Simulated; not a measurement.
# Mg2NF, relaxed

Aim: in Mg2NF, a database structure at a slightly changed volume, relax cell and atoms, then read levels, charges and fields where it ends.

All numbers below are computed with an electronic-structure code (DFT, PBE, no spin polarisation, plane waves, PAW).

## Step 1: Geometry

The structure is tetragonal, space group I4_1/amd (No. 141). The conventional cell has a = 4.167 Å, b = 4.167 Å, c = 9.997 Å, α = 90.00°, β = 90.00°, γ = 90.00°. N (site symmetry -4m2) is surrounded by 4 Mg at 2.27 Å. Mg (site symmetry 2mm) has 3 F at 1.59 to 2.27 Å and 2 Mg at 2.19 Å and 2 N at 2.27 Å as nearest neighbours. Around F (site symmetry -4m2) lie 2 Mg at 1.59 Å.

As a file:

```
N Mg F
1.0
     0.00000    4.16721    0.00000
     4.16721    0.00000    0.00000
     2.08361    2.08361   -4.99847
N Mg F
2 4 2
Direct
  0.50000 0.50000 0.00000
  0.25000 0.75000 0.50000
  0.15950 0.15950 0.68100
  0.90950 0.40950 0.18100
  0.59050 0.09050 0.81900
  0.84050 0.84050 0.31900
  0.00000 0.00000 0.00000
  0.75000 0.25000 0.50000
```

It starts from an earlier solution of the starting cell (checkpoint.read).

## Step 2: Relaxing

Contents of input.yaml:

```yaml
crystal:
  lattice:
    - [0.0, 4.167212, 0.0]
    - [4.167212, 0.0, 0.0]
    - [2.083606, 2.083606, -4.998465]
  atoms:
    - { symbol: "N", position: [0.5, 0.5, 0.0] }
    - { symbol: "N", position: [0.25, 0.75, 0.5] }
    - { symbol: Mg, position: [0.1595, 0.1595, 0.681] }
    - { symbol: Mg, position: [0.9095, 0.4095, 0.181] }
    - { symbol: Mg, position: [0.5905, 0.0905, 0.819] }
    - { symbol: Mg, position: [0.8405, 0.8405, 0.319] }
    - { symbol: F, position: [0.0, 0.0, 0.0] }
    - { symbol: F, position: [0.75, 0.25, 0.5] }
  symmetry: { tolerance: 0.0003 }
kpoints:
  mp_grid: { grid: [6, 6, 6], shift: [0, 0, 0] }
magnetization:
  spin_polarized: false
scf:
  occupations: { method: fermi_dirac }
  lower_state_search: "off"
hamiltonian:
  pseudopotentials: { kind: paw }
  xc: pbe
basis:
  ecutwfc: 420
  fft_grid_basis: typed
relax:
  max_steps: 80
  cell: { p_target: 0.0 }
output:
  forces: true
  stress: true
  eigenvalues: true
  bader: true
  populations: true
  elf: true
  write_potential: true
  volumetric_format: npy
  dos:
    e_range: [-12, 8]
    de: 0.05
    projected: { site_lists: { F: [F], Mg: [Mg], "N": ["N"] } }
checkpoint:
  read: saved_state
```

Started as:

```console
> dft run input.yaml --threads 2 --pin off --max-ram 2560MiB --backend cpu --events-out ev --progress --plain --runs-dir out
```

The program printed, cut to the lines that bear on the results:

```text
Warning: checkpoint.read: basis.xc_grid differs: saved 1, current 2 (points along each axis for each point of the dense box; where the key is left out runs that use forces, runs that use the stress, dielectric runs by a finite field, finite-displacement phonons, runs of [...]
Warning: RAYON_NUM_THREADS=2 ignored (pool sized by the plan → 2); use --threads N
[...]
Pseudopotentials: kind: paw
Pseudopotential: N, paw, valence charge 5, recommended cutoff 420 eV (normal), N.paw
Pseudopotential: Mg, paw, valence charge 10, recommended cutoff 420 eV (normal), Mg.paw
Pseudopotential: F, paw, valence charge 7, recommended cutoff 420 eV (normal), F.paw
Functional definition: PBE
[...]
Crystal: 8 atoms, lattice volume = 86.802 Å³
Basis set: ecut = 420 eV, 1677 PW (Γ), exchange–correlation on 60×60×80 points (8 copies of the dense FFT grid, shifted against one another)
Bands: 40, of which v1, the nominal top of the filled ones, is band 32 counted from 1 (31 counted from 0)
Symmetry: 16 space group operations
Space group: I41/amd (ITA 141), of the structure as read, at distance tolerance 1.3e-3 Å
k-points: 30 of 216
[...]
SCF iter   1: F=—  HF=-10072.340532 eV  |F-HF|=—  |Δ(HF+E_count)|=         —  Δρ=1.18e-3  dr2=4.05e-4  ethr=1.27e-6  ⟨swp⟩=2.4  Hψ=7771  notcnv=0
[...]
relax step   1: F+E_penalty+E_count = -10072.34165756 eV  Δ(F+E_penalty+E_count) = +0.000e0 eV  max|allowed force component| = 1.128e1 eV/Å  Δτ_max = 0.0000 Å  P = +39.732 GPa  Ω = 86.802 Å³  (6 SCF iters, dr2 threshold 1.00e-7 eV, accepted)
[...]
relax step   6: F+E_penalty+E_count = -10087.43721876 eV  Δ(F+E_penalty+E_count) = -1.534e0 eV  max|allowed force component| = 1.688e0 eV/Å  Δτ_max = 0.1994 Å  P = +1.118 GPa  Ω = 84.773 Å³  energy of the carried Pulay correction = +5.564e-3 eV  (6 SCF iters, dr2 threshold 8.00e-7 eV, accepted)
relax step   7: F+E_penalty+E_count = -10088.32556015 eV  Δ(F+E_penalty+E_count) = -8.883e-1 eV  max|allowed force component| = 6.284e-1 eV/Å  Δτ_max = 0.2000 Å  P = +2.042 GPa  Ω = 85.615 Å³  energy of the carried Pulay correction = +3.238e-3 eV  (7 SCF iters, dr2 threshold 8.00e-7 eV, accepted)
```

## Step 3: The log goes on

The log, continued:

```text
relax step   8: F+E_penalty+E_count = -10088.59541280 eV  Δ(F+E_penalty+E_count) = -2.699e-1 eV  max|allowed force component| = 1.222e-1 eV/Å  Δτ_max = 0.1216 Å  P = +1.887 GPa  Ω = 87.901 Å³  energy of the carried Pulay correction = -2.961e-3 eV  (7 SCF iters, dr2 threshold 8.00e-7 eV, accepted)
relax step   9: F+E_penalty+E_count = -10088.61048995 eV  Δ(F+E_penalty+E_count) = -1.508e-2 eV  max|allowed force component| = 3.432e-2 eV/Å  Δτ_max = 0.0528 Å  P = -2.157 GPa  Ω = 92.260 Å³  energy of the carried Pulay correction = -1.434e-2 eV  (7 SCF iters, dr2 threshold 8.00e-7 eV, accepted)
relax step  10: F+E_penalty+E_count = -10088.62947257 eV  Δ(F+E_penalty+E_count) = -1.898e-2 eV  max|allowed force component| = 1.709e-2 eV/Å  Δτ_max = 0.0030 Å  P = +0.504 GPa  Ω = 90.043 Å³  energy of the carried Pulay correction = -8.626e-3 eV  (6 SCF iters, dr2 threshold 8.00e-7 eV, accepted)
relax step  11: F+E_penalty+E_count = -10088.62985203 eV  Δ(F+E_penalty+E_count) = -3.795e-4 eV  max|allowed force component| = 1.360e-3 eV/Å  Δτ_max = 0.0039 Å  P = +0.013 GPa  Ω = 90.299 Å³  energy of the carried Pulay correction = -9.293e-3 eV  (5 SCF iters, dr2 threshold 8.00e-7 eV, accepted)
relax step  12: F+E_penalty+E_count = -10088.64235408 eV  Δ(F+E_penalty+E_count) = -1.250e-2 eV  max|allowed force component| = 1.548e-3 eV/Å  Δτ_max = 0.0000 Å  P = +0.295 GPa  Ω = 90.299 Å³  stress off target by 3.25e-1 GPa  SCF on the basis re-selected at this cell (its energy is not comparable with the rows above)  (7 SCF iters)
relax step  13: F+E_penalty+E_count = -10088.64190174 eV  Δ(F+E_penalty+E_count) = +4.523e-4 eV  max|allowed force component| = 3.234e-4 eV/Å  Δτ_max = 0.0012 Å  P = +0.018 GPa  Ω = 90.552 Å³  energy of the carried Pulay correction = -7.093e-4 eV  (5 SCF iters, dr2 threshold 2.64e-7 eV, accepted)
iter 1 solved again at ethr=1.19e-8 eV; its pass at ethr=3.10e-3 eV (dr2=7.64e-6 eV) is discarded
SCF iter   1: F=—  HF=-10088.642666 eV  |F-HF|=—  |Δ(HF+E_count)|=         —  Δρ=3.70e-5  dr2=3.57e-7  ethr=1.19e-8  ⟨swp⟩=3.2  Hψ=8533  notcnv=0
preconditioner: auto → Resta (q_TF=auto, 2.575 Å⁻¹)  ε∞=3.8  [insulator: Δε(μ)=2.151 eV  Ē_g=12.451 eV  σ=0.100 eV  W_gap=1.00  n_scr=32 (ndim 8)  ℏωp=20.6 eV  f_vac=0.000  D(μ)=0.00/eV (n_scr^D=0)  ε∞_Penn≈3.8]
SCF iter   2: F=—  HF=-10088.642652 eV  |F-HF|=—  |Δ(HF+E_count)|=   1.39e-5  Δρ=1.56e-5  dr2=8.04e-8  ethr=5.57e-10  ⟨swp⟩=2.0  Hψ=2160  notcnv=0
SCF iter   3: F=—  HF=-10088.642653 eV  |F-HF|=—  |Δ(HF+E_count)|=   4.91e-7  Δρ=7.97e-6  dr2=2.62e-8  ethr=1.26e-10  ⟨swp⟩=1.0  Hψ=1200  notcnv=0
SCF iter   4: F=—  HF=-10088.642653 eV  |F-HF|=—  |Δ(HF+E_count)|=   1.37e-7  Δρ=1.06e-6  dr2=9.51e-10  ethr=4.09e-11  ⟨swp⟩=2.0  Hψ=1620  notcnv=0
SCF iter   5: F=—  HF=-10088.642653 eV  |F-HF|=—  |Δ(HF+E_count)|=   2.84e-9  Δρ=6.54e-7  dr2=2.67e-10  ethr=1.49e-12  ⟨swp⟩=2.0  Hψ=1677  notcnv=0
SCF iter   6: F=-10088.642653 eV  HF=-10088.642653 eV  |F-HF|=3.64e-12  |Δ(HF+E_count)|=  4.73e-11  Δρ=1.28e-7  dr2=1.21e-11  ethr=1.00e-12  ⟨swp⟩=7.1  Hψ=5416  notcnv=0
SCF 14 converged in 6 iterations: F = -10088.642653 eV  dr2 = 1.21e-11
relax step  14: F+E_penalty+E_count = -10088.64265307 eV  Δ(F+E_penalty+E_count) = -7.513e-4 eV  max|allowed force component| = 3.635e-4 eV/Å  Δτ_max = 0.0000 Å  P = +0.024 GPa  Ω = 90.552 Å³  stress off target by 3.50e-2 GPa  SCF on the basis re-selected at this cell (its energy is not comparable with the rows above)  (6 SCF iters)
basis re-selected at this cell: Δ(F+E_penalty+E_count) = -7.513e-4 eV, ΔP = +0.006 GPa vs the last step (what re-selecting the basis moved, of the pressure what is left beyond the Pulay correction that the steps carried, after the strain that the cell walked since its last selection, with what the two solves' SCF thresholds leave and, on support functions, any second-order correction that the steps lacked; it is no measure of the basis error at this ecutwfc). This SCF's stress stands 3.50e-2 GPa from its target on what of the cell is left free (relax.cell.stress_tol is 5.00e-2 GPa) and its largest allowed force component is 3.64e-4 eV/Å (relax.f_tol is 1.00e-2 eV/Å): within both
SCF converged after 6 iterations
Free energy (F): -10088.642653 eV
Harris-Foulkes:  -10088.642653 eV  (|F-HF|=3.64e-12)
Internal energy: -10088.642651 eV  (E = F + TS)
E sigma→0 (E₀):  -10088.642652 eV
Entropy (-TS):   -0.000002 eV (-0.000 meV/atom)
Fermi energy:    8.558836 eV
--- Per-component energies (eV) ---
  E_band       = -1328.273169
  E_kinetic    = 985.247240
  E_local      = -7210.371471  (includes V_loc(G=0)·N_el)
  E_nonlocal   = 617.236550
  E_hartree    = 2536.147476
  E_xc         = -401.568070
  E_vxc        = -514.664937  (∫ρ·V_xc dr)
  E_paw        = -1822.976350  (= ΣΔE_a)
  E_vpaw       = -278.019794  (= ΣTr[D̂ρ^β])
  E_aug_tail   = 0.004327  (compensation charges beyond the density's cutoff)
  E_ewald      = -4792.362352
  E_smearing   = -0.000002  (= −TS)
  E_closure    = 0.000000  (closes the sum)
  Σ components = -10088.642653   (vs F -10088.642653, Δ=0.00e0)
--- Forces (eV/Å), atoms counted from 1 ---
  atom   1  N     -0.00000000     0.00000000    -0.00000000
  atom   2  N      0.00000000    -0.00000000     0.00000000
  atom   3  Mg     0.00000000    -0.00000000     0.00036354
  atom   4  Mg    -0.00000000     0.00000000     0.00036354
  atom   5  Mg    -0.00000000     0.00000000    -0.00036354
  atom   6  Mg     0.00000000    -0.00000000    -0.00036354
  atom   7  F     -0.00000000     0.00000000    -0.00000000
  atom   8  F      0.00000000    -0.00000000     0.00000000
  max |Σ_I F_I| component: 3.47e-18 eV/Å
--- Stress (GPa, compression-positive) ---
        0.018952      -0.000000      -0.000000
       -0.000000       0.018952       0.000000
       -0.000000       0.000000       0.034989
  P = ⅓ Tr σ = 0.0243 GPa (0.243 kbar)
--- Band table (eV; the first three rows and the last of 30) ---
  k-point 0: bands = ["-66.5021", "-66.4972", "-66.4932", "-66.4909", "-33.3258", "-33.3258", "-33.3176", "-33.3176", "-33.2892", "-33.2742", "-33.2594", "-33.2453", "-33.1968", "-33.1968", "-33.1517", "-33.1517", "-16.9340", "-16.7945", "-5.0912", "-4.1190", "0.9935", "1.1218", "1.1218", "1.1991", "1.1991", "2.1917", "4.9153", "6.2029", "6.2029", "6.6896", "6.6896", "7.2487", "9.4774", "13.8894", "14.0680", "15.2775", "15.9980", "16.3933", "16.3933", "16.5984"]
  k-point 1: bands = ["-66.5018", "-66.4977", "-66.4929", "-66.4910", "-33.3261", "-33.3261", "-33.3174", "-33.3174", "-33.2880", "-33.2749", "-33.2587", "-33.2465", "-33.1966", "-33.1966", "-33.1518", "-33.1518", "-16.9246", "-16.8038", "-5.0400", "-4.2028", "1.0186", "1.0186", "1.1012", "1.3034", "1.3034", "2.1450", "5.0112", "6.1473", "6.1473", "6.7931", "6.7931", "6.8651", "9.9854", "13.2443", "14.6041", "14.9585", "15.4988", "15.4988", "16.1514", "17.2964"]
  k-point 2: bands = ["-66.5011", "-66.4988", "-66.4923", "-66.4913", "-33.3265", "-33.3265", "-33.3170", "-33.3170", "-33.2847", "-33.2772", "-33.2567", "-33.2497", "-33.1962", "-33.1962", "-33.1520", "-33.1520", "-16.8990", "-16.8292", "-4.8921", "-4.4139", "0.9214", "0.9214", "1.3777", "1.4019", "1.4019", "1.9873", "5.2789", "6.0692", "6.0692", "6.2268", "6.9717", "6.9717", "10.9428", "12.5533", "14.4923", "14.7093", "14.7174", "14.7174", "16.6091", "17.3167"]
  k-point 29: bands = ["-66.4958", "-66.4958", "-66.4958", "-66.4958", "-33.3422", "-33.3422", "-33.3059", "-33.3059", "-33.2762", "-33.2762", "-33.2700", "-33.2700", "-33.1830", "-33.1830", "-33.1565", "-33.1565", "-16.8009", "-16.8009", "-4.4206", "-4.4206", "0.6351", "0.6351", "0.7691", "0.7691", "1.9005", "1.9005", "5.2064", "5.2064", "6.0915", "6.0915", "6.8335", "6.8335", "12.4208", "12.4208", "14.1328", "14.1328", "15.5501", "15.5501", "17.6091", "17.6091"]
--- Relaxed structure (12 steps of the walk, 12 accepted, 2 SCFs on fresh bases) ---
  F+E_penalty+E_count = -10088.64265307 eV   max|allowed force component| = 3.635e-4 eV/Å   (the final SCF, on the basis selected at the relaxed cell)
  cell:  # Å, volume = 90.5522 Å³
    - [-1.0989093884642814e-33, 4.218216620828043, 6.684088032927072e-34]
    - [4.218216620828043, -5.664481383836493e-35, 1.0332014044117778e-32]
    - [2.1091083104140216, 2.1091083104140216, -5.089104096229328]
  atoms:
    - { symbol: N, position: [0.5, 0.5, -1.9087818195931025e-18] }
    - { symbol: N, position: [0.24999999999999994, 0.75, 0.5000000000000001] }
    - { symbol: Mg, position: [0.2880932016068616, 0.2880932016068616, 0.4238135967862769] }
    - { symbol: Mg, position: [1.0380932016068616, 0.5380932016068617, -0.0761864032137233] }
    - { symbol: Mg, position: [0.4619067983931381, -0.038093201606861915, 1.0761864032137238] }
    - { symbol: Mg, position: [0.7119067983931383, 0.7119067983931383, 0.5761864032137234] }
    - { symbol: F, position: [9.543909097965518e-19, 9.543909097965541e-19, -1.9087818195931036e-18] }
    - { symbol: F, position: [0.75, 0.24999999999999994, 0.5000000000000001] }
--- Löwdin populations: 8 sites ---
  site symbol       q [e]
     0      N      6.8690
     1      N      6.8690
     2     Mg      8.5314
     3     Mg      8.5314
     4     Mg      8.5314
     5     Mg      8.5314
     6      F      7.7650
     7      F      7.7650
  spilling = 0.009472 (of n_electrons = 64.000000)
--- Bader charges: 8 sites ---
  site symbol  charge [e]  shift [e]
     0      N     -2.3751     0.0047
     1      N     -2.3751     0.0047
     2     Mg      1.6821     0.0032
     3     Mg      1.6821     0.0032
     4     Mg      1.6821     0.0032
     5     Mg      1.6821     0.0032
     6      F     -0.9891     0.0017
     7      F     -0.9891     0.0017
  estimated error of the sums over rays = 3.5e-4 e
```

Wall time 2.3 min (2 threads of Arm Neoverse N1, shared host); peak memory 0.41 GiB.

The steps of the relaxation:

```
step  energy from step 1 (eV/cell)  largest force component (eV/Å)  pressure (GPa)  volume (Å³)
   1                        0.0000                         11.2849           39.73        86.80
   2                       -4.1750                          8.2189           24.64        87.99
   3                       -8.8681                          4.6264            8.55        89.15
   4                      -11.5826                          3.1703            3.90        87.46
   5                      -13.5617                          2.3831            1.56        86.11
   6                      -15.0956                          1.6875            1.12        84.77
   7                      -15.9839                          0.6284            2.04        85.62
   8                      -16.2538                          0.1222            1.89        87.90
   9                      -16.2688                          0.0343           -2.16        92.26
  10                      -16.2878                          0.0171            0.50        90.04
  11                      -16.2882                          0.0014            0.01        90.30
  12                      -16.3007                          0.0015            0.29        90.30
  13                      -16.3002                          0.0003            0.02        90.55
  14                      -16.3010                          0.0004            0.02        90.55
```

Step 1 is the start. Steps 12, 14 repeat the geometry before on a plane-wave basis chosen anew for that cell, so the energy can jump there without any move; the table keeps such jumps.

| input's cell | before | after | change |
| --- | --- | --- | --- |
| a (Å) | 4.167 | 4.218 | +1.2 % |
| b (Å) | 4.167 | 4.218 | +1.2 % |
| c (Å) | 5.802 | 5.899 | +1.7 % |
| α (°) | 68.96 | 69.05 | +0.09° |
| β (°) | 68.96 | 69.05 | +0.09° |
| volume (Å³/atom) | 10.85 | 11.32 | +4.3 % |

The largest move, 1.31 Å, apart from the change of the cell, is shared by several atoms, Mg5 among them.

## Step 4: States by energy

States per cell by energy window, from dos.tsv and pdos.tsv (tetrahedra; eV from the Fermi level):

```
from    to  total   F p  Mg s   N p
-8.0  -7.0   8.66  7.84  0.35  0.26
-7.0  -6.0   3.32  3.21  0.04  0.03
-6.0  -5.0   0.00  0.00  0.00  0.00
-5.0  -4.0   0.10  0.00  0.02  0.07
-4.0  -3.0   3.61  0.26  0.59  2.59
-3.0  -2.0   4.26  0.21  0.29  3.54
-2.0  -1.0   4.04  0.08  0.04  3.72
-1.0   0.0   0.00  0.00  0.00  0.00
 0.0   1.0   0.00  0.00  0.00  0.00
 1.0   2.0   0.08  0.00  0.04  0.01
 2.0   3.0   0.36  0.01  0.18  0.06
 3.0   4.0   1.57  0.03  0.64  0.23
 4.0   5.0   1.71  0.04  0.61  0.14
```

On the mesh the valence top lies at -1.23 eV and the conduction bottom at 0.92 eV on this scale.

## Step 5: Charges

By element, from the tables in the log (a charge is positive for electrons lost): Löwdin charges also hold the electrons that the projection spills.

```
element  atoms  Bader charge (e)  Bader volume (Å³)  Löwdin charge (e)
      N      2             -2.38               20.3              -1.87
     Mg      4             +1.68                5.3              +1.47
      F      2             -0.99               14.5              -0.76
```

Löwdin charges rest on a small set of atomic orbitals that misses 0.9 % of the electrons, so they need not add up to the cell's charge and can differ from Bader's even in sign.

## Step 6: Real-space fields

Maps in the plane spanned by a and b at height 0.000 along c (axes of the input's cell), one cell: a runs left to right (13 points from zero), b bottom to top (13 points), 90° apart. Near the nuclei they are pseudo-fields.

Valence density. Ten steps from '0' (0.11 e/Å³) to '9' (14.10 e/Å³), finer at the low end (step k begins (100^(k/10) - 1)/99 of the way up):
```
8741036630147
5420002200024
2100011110001
0000123321000
4301245542103
8621357753126
8621357753126
4301245542103
0000123321000
2100011110001
5420002200024
8741036630147
9852048840258
```

ELF. Ten even steps from '0' (0.02) to '9' (0.83):
```
8993024420399
9961000000169
5310244442013
0002799997200
3204999999402
4404992299404
4404992299404
3204999999402
0002799997200
5310244442013
9961000000169
8993024420399
4895034430598
```

Atoms within 0.2 Å of the plane, in fractions of a and b: N at (0.50, 0.50), F at (0.00, 0.00).

Along short contacts, where the density is least:

```
contact  length (Å)  minimum at (fraction)  density (e/Å³)  ELF
 Mg3–F8       2.144   deep in a PAW sphere               –    –
```

```
fraction  Mg3–F8
     0.2    7.69
     0.3    1.07
     0.4   0.202
     0.5   0.232
     0.6   0.553
     0.7    1.63
     0.8    5.25
```

(Smooth valence density in e/Å³ at fractions of each contact.)

## Step 7: Outcome

| quantity | value |
| --- | --- |
| moves | 11 |
| energy gained | 2036.0 meV/atom |
| largest move | 1.31 Å (Mg) |
| space group (0.01 Å), before / after | I4_1/amd / I4_1/amd |
| cell | a = 4.218 Å, b = 4.218 Å, c = 5.899 Å, α = 69.05°, β = 69.05°, γ = 90.00° |
| volume | 11.32 Å³/atom (+4.3 %) |
| pressure at the end | 0.02 GPa |
| formation energy (elements from separate runs) | -1.78 eV/atom |
| gap (mesh) | 2.15 eV, indirect |
| least direct gap | 2.23 eV |
| Bader charges | N -2.38, Mg +1.68, F -0.99 e |

In words: The volume grew by 4.3 %, and the largest move of an atom is 1.31 Å apart from the change of the cell; the energy fell by 2036.0 meV per atom. With 16 symmetry operations imposed, the end may be a saddle point towards distortions that break them. There is a gap of 2.15 eV, with the least direct gap at 2.23 eV; within 0.7 eV of the edges the states project mainly on N p (92 %) below and Mg s (53 %) and N s (26 %) above. A semilocal functional usually gives too small a gap. Against the elements' reference phases (N2 molecule, Mg hcp, F2 molecule; separate runs with the same functional) the formation energy is -1.78 eV per atom, a bound cell by that test. By Bader's partition Mg gives up most (+1.68 e) and N takes most (-2.38 e).
